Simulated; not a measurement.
Comparing structures of HgSe

The calculation used DFT PBE, scalar-relativistic, plane waves, PAW. All cells share a 420 eV cutoff and Γ-centred k meshes spaced at most 0.3 Å⁻¹ (0.19 for metals, 2π included).

All energies are static (0 K, no zero-point motion). Only the structures computed here compete, so a lower one can exist. The k mesh leaves about 4 meV/atom of noise in metals. Spin–orbit coupling is left out.  Against the elements the lowest lies at -0.21 eV/atom.

4 of the 4 relaxed structures, chosen for unlike contacts. Contacts of a pair count up to 1.25 times its shortest distance.

```
cell              type or group            contacts  shortest Hg–Se (Å)  V (Å³/atom)  gap on mesh (eV)  ΔE (meV/atom)
   A           caesium chloride  Hg: 8 Se; Se: 8 Hg                3.12        23.38              0.00            562
   B  cinnabar (Hg on Hg sites)  Hg: 2 Se; Se: 2 Hg                2.52        30.09              1.21             25
   C                zinc blende  Hg: 4 Se; Se: 4 Hg                2.71        30.66              0.00              0
   D                  rock salt  Hg: 6 Se; Se: 6 Hg                2.90        24.33              0.00            159
```

**Question.** With H = E + PV at fixed volumes, which structure takes over first under pressure?

**Answer.** Enthalpies over C in meV/atom, with 1 GPa Å³ = 6.24 meV:

```tsv
P (GPa)	B	D	A
0	25	159	562
2	17	80	471
7	0	-118	244
```

D (rock salt) crosses zero first, at 159 / (6.24 × 6.34) = 4 GPa. This holds only while the pressure stays small beside the bulk moduli; compression, and phases that weren't computed, would shift it.

Cost: 11 of the runs behind this needed 7.3 s to 7.9 min of wall time each (median 26 s), on 1 to 2 threads of various AMD EPYC, Arm Neoverse and Intel Xeon processors (where recorded). Some hosts were shared, and the program was a development build.
